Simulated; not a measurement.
# CoMo: energy along a strain

CoMo, P-6m2, a = 2.695 Å, c = 4.200 Å. The structure is a Materials Project entry; whether it is the stable form wasn't checked. The program: PBE, PAW, 420 eV, Γ-centred 24×24×14 mesh on 2 atoms, Gaussian smearing 0.15 eV; no spin polarisation. Cell vectors (Å): 2.695 0.000 0.000; -1.348 2.334 0.000; 0.000 0.000 4.200. The cell is strained by x per cent times the pattern (0 1 0 0 0 0) in the order xx yy zz yz xz xy (engineering shears), with fractional coordinates held. y is the free energy over the start, V0 = 13.210 Å³/atom.

```
x (%) y (meV/atom)
-4.00         22.69
-3.00         12.43
-2.00          5.37
 0.00          0.00
 1.00          1.31
 3.00             ?
 4.00         19.04
```

Fit y = c1 x + c2 x² + c3 x³ to the other rows, get the stiffness along the pattern, and predict the missing energy.

Least squares on the rows shown. y = 0.049439 x + 1.3039 x² − 0.031577 x³. The clamped-ion stiffness p·C·p = 2 × 13.04 eV × 160.2 / 13.210 Å³ = 316 GPa, which is C22 in these axes; c1 is there for the stress left in the start, which by itself gives a slope of 0.04 meV/atom per %. At x = 3.00 the fit asked for gives 11.03 meV/atom. The run gave 11.02 meV/atom, so the fit is 0.01 meV/atom too high, within twice the rms miss on the fitted rows (0.007 meV/atom).

Spin polarisation was left out, and a magnetic state may lie lower.

Cost: 7 runs of about 4.4 core-minutes in all, on Arm Neoverse V2 (shared hosts).